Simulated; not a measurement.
Rigid (001) slab of WS$_{2}$, space group R3m (No. 160):

```xyz
6
Lattice="3.1572 0.0000 0.0000 -1.5786 2.7342 0.0000 0.0000 0.0000 26.1846" Properties=species:S:1:pos:R:3 pbc="T T T"
S     0.0000    1.8228    8.5000
W     1.5786    0.9114   10.0732
S     0.0000    1.8228   11.6453
S     0.0000    0.0000   14.5754
W     0.0000    1.8228   16.1497
S     0.0000    0.0000   17.7275
```

Computed with DFT PBE+D3(BJ), scalar-relativistic, plane waves, PAW. Cutoff 420 eV; k points 9×9×1 on the computed 7-atom cell (Γ-centred); Gaussian smearing, width 0.05 eV; collinear spin from starting moments 0 0 0 0 0 0 1 μB. A dipole correction removes the field between periodic images along c.

An adatom of B is held over the places (i/4, j/4) of the 1×1 surface cell, counted from the highest atom (S), and only its height relaxes; one adatom per 8.6 Å². This grid misses the threefold hollows of the hexagonal cell, which often bind best.

(1) What is the energy landscape, counted from the lowest point of this grid?

Spin-orbit coupling is left out, which matters for the bands of heavy elements.

Answers

(1) Energies in eV:

| i | j=0 | j=1 | j=2 | j=3 |
| --- | --- | --- | --- | --- |
| 0 | 0.00 | 0.12 | 0.16 | 0.12 |
| 1 | 0.12 | 0.12 | 0.28 | 0.28 |
| 2 | 0.16 | 0.31 | 0.16 | 0.28 |
| 3 | 0.12 | 0.31 | 0.31 | 0.12 |

Heights over the highest slab atom in Å:

```
i j=0   j=1   j=2   j=3
0  2.05  1.96  1.33  1.96
1  1.96  1.96  1.39  1.39
2  1.33  1.77  1.33  1.39
3  1.96  1.77  1.77  1.96
```

The reference crystal is a form of WS2, which isn't its usual structure.

Wall-clock times, where recorded: PBE+D3(BJ) cell relaxation (3 atoms), 29 s on one thread; PBE+D3(BJ) relaxation (6 runs, 6 to 7 atoms), 13 s to 8.8 min each on 2 threads. They ran on various AMD EPYC and Intel Xeon processors. Launch command of the longest: `dft run input.yaml --threads 2 --pin off --max-ram 5120MiB --backend cpu --events-out ev --progress --plain --runs-dir out`. Each time covers all that its run computed. The hosts were shared, and the program was a development build.
